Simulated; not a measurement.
**O-17 NMR of the central transition in CaB4O7**

Cell: a Materials Project structure (computed, not necessarily an observed phase), taken as it stands.

Space group Pmn2_1 (No. 31); a = 10.5621, b = 4.3581, c = 4.1833 Å.

| site | Wyckoff | site symmetry | x | y | z |
| --- | --- | --- | --- | --- | --- |
| Ca | 2a | m.. | 0.5000 | 0.8001 | 0.6043 |
| B3 | 4b | 1 | 0.7493 | 0.1782 | 0.6130 |
| B5 | 4b | 1 | 0.8796 | 0.6734 | 0.5913 |
| O11 | 4b | 1 | 0.3624 | 0.6479 | 0.1677 |
| O14 | 4b | 1 | 0.3665 | 0.2772 | 0.7502 |
| O17 | 2a | m.. | 0.0000 | 0.7839 | 0.7009 |
| O19 | 4b | 1 | 0.7748 | 0.8627 | 0.7540 |

One atom of each set is listed.

Computed with an electronic-structure code: DFT, PBE, plane waves and PAW, scalar-relativistic, 420 eV cutoff, Γ-centred 3×6×6 k-points, Fermi–Dirac smearing 0.02 eV.

O-17 has I = 5/2 and Q = -25.58 mb (Pyykkö 2018); at 28.2 T its Larmor frequency is ν₀ = 162.8 MHz. Only the quadrupole interaction is simulated: positions count from each site's isotropic chemical shift, and J coupling is left out, as are shift anisotropy and dipolar coupling, which fast spinning averages.

(1) Simulate the second-order pattern (fast magic-angle spinning, Gaussian broadening 0.2 kHz) of site O14 (2 B at 1.42–1.45 Å, angle 122°; also 2 Ca at 2.59–2.75 Å).

Results:

(1) The calculation gives C_Q = -5.61 MHz and η = 0.50, so ν_Q = 0.841 MHz and the centre of gravity lies at -7.70 ppm (-1.25 kHz).

offset (kHz), height and a bar:
```
   -3.166          0 
   -3.062          3 #
   -2.957          7 ##
   -2.853          9 ###
   -2.748         10 ###
   -2.644         10 ###
   -2.539         11 ###
   -2.434         17 #####
   -2.330         27 ########
   -2.225         33 ##########
   -2.121         37 ###########
   -2.016         40 ############
   -1.911         46 ##############
   -1.807         58 #################
   -1.702         85 #########################
   -1.598        100 ##############################
   -1.493         89 ###########################
   -1.389         79 ########################
   -1.284         77 #######################
   -1.179         79 ########################
   -1.075         88 ##########################
   -0.970         98 ##############################
   -0.866         94 ############################
   -0.761         78 #######################
   -0.657         67 ####################
   -0.552         60 ##################
   -0.447         55 ################
   -0.343         51 ###############
   -0.238         45 #############
   -0.134         29 #########
   -0.029          9 ###
    0.076          1
```

At O14 V_zz runs parallel to the line that joins its two neighbours (within 2°).

At this cell the PBE pressure is 7 GPa, so with PBE the cell would grow if it were relaxed. The entry's cell may itself be off. The largest force is 0.3 eV/Å, so the atoms aren't at the calculated equilibrium and relaxing them would move these values.

The run behind this (24 atoms in its input) took 99 s of wall time on one thread of Arm Neoverse V1. Launch command: `dft run input.yaml --threads 1 --pin off --max-ram 2560MiB --backend cpu --events-out ev --progress --plain --runs-dir out`. The host was shared with other jobs. The program was a development build.
